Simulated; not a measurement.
**RbVF3: single point with PBE**

The system is RbVF3.

```
CELL_PARAMETERS angstrom
4.18200 0.00000 0.00000
0.00000 4.18200 0.00000
0.00000 0.00000 4.18200
ATOMIC_POSITIONS crystal
Rb 0.00000 0.00000 0.00000
V 0.50000 0.50000 0.50000
F 0.50000 0.50000 0.00000
F 0.00000 0.50000 0.50000
F 0.50000 0.00000 0.50000
```

| Item | Value |
| --- | --- |
| Program | unnamed code |
| Task | single point |
| Functional | PBE |
| Potentials or basis | built-in PAW |
| Cutoff | 420 eV (not typed: the program's choice for these potentials) |
| k mesh | 7 × 7 × 7 |
| Occupations | fermi-dirac, width 0.05 eV |
| Spin | collinear spin, ferromagnetic start |
| Starting moments | [0.0, 3.5, 0.0, 0.0, 0.0] μB |

```json
{
  "Pressure": "2.7 GPa",
  "Band gap on the k mesh": "0.87 eV, indirect (least direct gap 1.21 eV)",
  "Net moment": "3.00 μB per cell",
  "Absolute moment": "3.05 μB per cell",
  "Site moments": "Rb +0.00; V +2.23; F +0.03 μB"
}
```

Levels at points of the mesh, in eV from the valence-band top:
Spin up:
```
           k point  band 20  band 21  band 22  band 23  band 24  band 25  band 26  band 27
(0.00, 0.00, 0.00)    -6.13    -1.06    -1.06    -1.06     0.87     0.87     1.27     4.07
```
Spin down:
```
           k point  band 17  band 18  band 19  band 20  band 21  band 22  band 23  band 24
(0.00, 0.00, 0.00)    -6.35    -6.08    -6.08    -6.08     1.69     1.82     1.82     1.82
```

It took 6.6 s on 2 threads of Intel(R) Xeon(R) Processor @ 2.70GHz (shared host), peak memory 0.42 GiB.

Caveat: odd divisions of the mesh miss points on the zone boundary, where band edges often lie, so the gap on the mesh can be too wide; the pressure holds a Pulay correction of +0.5 GPa for the finite cutoff. A k mesh can miss the band edges.
